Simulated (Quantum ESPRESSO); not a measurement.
The system is TaCuN2.

```
Ta Cu N
1.0
     1.56800    0.90529    5.81267
    -1.56800    0.90529    5.81267
     0.00000   -1.81057    5.81267
Ta Cu N
1 1 2
Direct
  0.50000 0.50000 0.50000
  0.00000 0.00000 0.00000
  0.88100 0.88100 0.88100
  0.11900 0.11900 0.11900
```

Base run:

| Quantity | Value |
| --- | --- |
| Program | Quantum ESPRESSO 7.5 |
| Functional | PBEsol |
| Potentials or basis | GBRV 1.5 PBEsol |
| Cutoff | 762 eV |
| Density cutoff | 6095 eV |
| k mesh | 10 × 10 × 10 |
| Occupations | fermi-dirac, width 0.05 eV |
| Spin | no spin polarisation |

Its results: band gap on the k mesh 0.95 eV, indirect (least direct gap 1.38 eV); pressure 17.9 GPa; largest force 6.454 eV/Å.

The run is repeated on the same cell with these changes: functional from PBEsol to LDA; potentials or basis from GBRV 1.5 PBEsol to GBRV 1.5 LDA. What comes out?

Band gap on the k mesh 0.94 eV, indirect (least direct gap 1.37 eV); pressure 13.0 GPa; largest force 6.358 eV/Å.

Caveats: spin-orbit coupling is left out, which moves the levels of the heavy elements; the mesh misses the band edges, which the band path finds closer together; forces of over 1 eV/Å show positions far from the minimum, so gaps and moduli don't describe the material at rest; so large a pressure means that the cell lies far from this level's equilibrium, or that cutoff or potentials fall short (some runs).

Wall time of the runs with 4 atoms in the input: PBEsol band structure, 6.4 min; LDA band structure, 6.4 min. They ran on 2 MPI ranks of Arm Neoverse V1. Each time covers all that its run computed. The hosts were shared with other jobs, which can slow a run.
